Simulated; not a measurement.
Space group Fm-3m (No. 225). a = 5.382 Å, b = 5.382 Å, c = 5.382 Å, α = 90.00°, β = 90.00°, γ = 90.00°
| atom | site | symmetry | x | y | z |
| --- | --- | --- | --- | --- | --- |
| Mn | 4a | m-3m | 0.0000 | 0.0000 | 0.0000 |
| Se | 4b | m-3m | 0.5000 | 0.0000 | 0.0000 |

Equation of state of this MnSe structure (not necessarily the ground state), with shape and atoms relaxed at each volume where symmetry leaves them free. It has no gap at any of these volumes. Method: DFT PBE, scalar-relativistic, plane waves, PAW.

Cutoff 420 eV; k points 14×14×14 on the computed 2-atom cell (Γ-centred); Gaussian smearing, width 0.10 eV; collinear spin.

```
V (Å³/atom) E − E(largest V) (meV/atom) P (GPa)
     17.146                        32.11     8.84
     17.731                         4.33     6.17
     18.315                       -13.51     3.58
     18.900                       -22.19     1.48
     19.485                       -24.74     0.00
     20.069                       -22.47    -1.30
     20.654                       -15.58    -2.53
     21.433                         0.00    -4.00
```

Task: Fit a third-order Birch–Murnaghan equation to E(V).

Result: V0 = 19.46 Å³/atom, B0 = 50 GPa, B0' = 5.9.

The cell holds one magnetic atom, so it can only be ferromagnetic; an antiferromagnetic order may lie lower.

Wall time of the runs with 2 atoms in the input, where recorded: PBE single point (7 runs), 14 to 18 s each; PBE cell relaxation, 50 s. They ran on one thread of Arm Neoverse V1. The times give a sense of scale, and aren't a controlled comparison. The hosts were shared, so the times are rough. The program was a development build.
